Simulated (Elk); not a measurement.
## A series in volume per atom on Pd

Results calculated with Elk 11.2.3 patched, not measured. All-electron APW+lo DFT of a crystal at fixed atoms; charges and moments inside the muffin-tin spheres and between them, moments signed along the start.

Cell of the first row (space group Fm-3m, No. 225):
```
Pd
1.0
      0.0000     1.9052     1.9052
      1.9052     0.0000     1.9052
      1.9052     1.9052     0.0000
Pd
1
Direct
  0.00000 0.00000 0.00000
```

Settings of every row: method all-electron APW+lo; functional PBE; relativity scalar; k mesh 14x14x14; filling fermi-dirac; smearing width 0.0816 eV; radius times cutoff 8; density cutoff 16 1/bohr; wave l max 10; potential l max 7; inner l max 3; radial mesh scale 2; empty states per atom 8; radial step 4; loop limit 120; point nuclei yes; added local orbitals none.

Atom:
```
element  start moment (sign of the seed field)  sphere radius (Å)
     Pd                                      0             1.2647
```

```
row  volume per atom (Å³)  interstitial charge (electrons)
  1                13.831                           1.3597
  2                14.125                           1.3911
  3                14.419                           1.4202
  4                14.567                           1.4341
  5                14.714                           1.4473
  6                14.861                           1.4600
  7                15.008                                ?
  8                15.302                           1.4952
  9                15.597                           1.5165
```

Question: what interstitial charge should row 7 give?

Worked fit of interstitial charge. Take t = volume per atom − 15, in Å³. The shown rows have t = -1.169, -0.875, -0.581, -0.433, -0.286, -0.139, 0.302, 0.597. Least squares give interstitial charge = 1.4717 + 0.081894 × t − 0.011828 × t² electrons; a straight line predicts inner rows, each left out in turn, worse (root mean square 0.003 against 0.00013 electrons). The rows lie off it by -0.0001, 0.0001, 0.0001, 0.0001, 0.0000, -0.0001, -0.0002, 0.0001. The withheld row has t = 0.008, so the fit gives 1.4717 + 0.081894 × (0.008) − 0.011828 × (0.008)² = 1.4724 electrons.

The calculation gave 1.4722 electrons. The fit lies 0.0002 electrons (0.13 % of the column's range) above it; its largest miss of a shown row is 0.0002 electrons.

Time and hardware: 9 timed runs behind this took 15 to 25 s of wall time each (median 25 s), on one thread of Arm Neoverse N1 or Arm Neoverse V2. Launch command: `OMP_NUM_THREADS=1 elk`. The hosts were shared, so the times are rough.
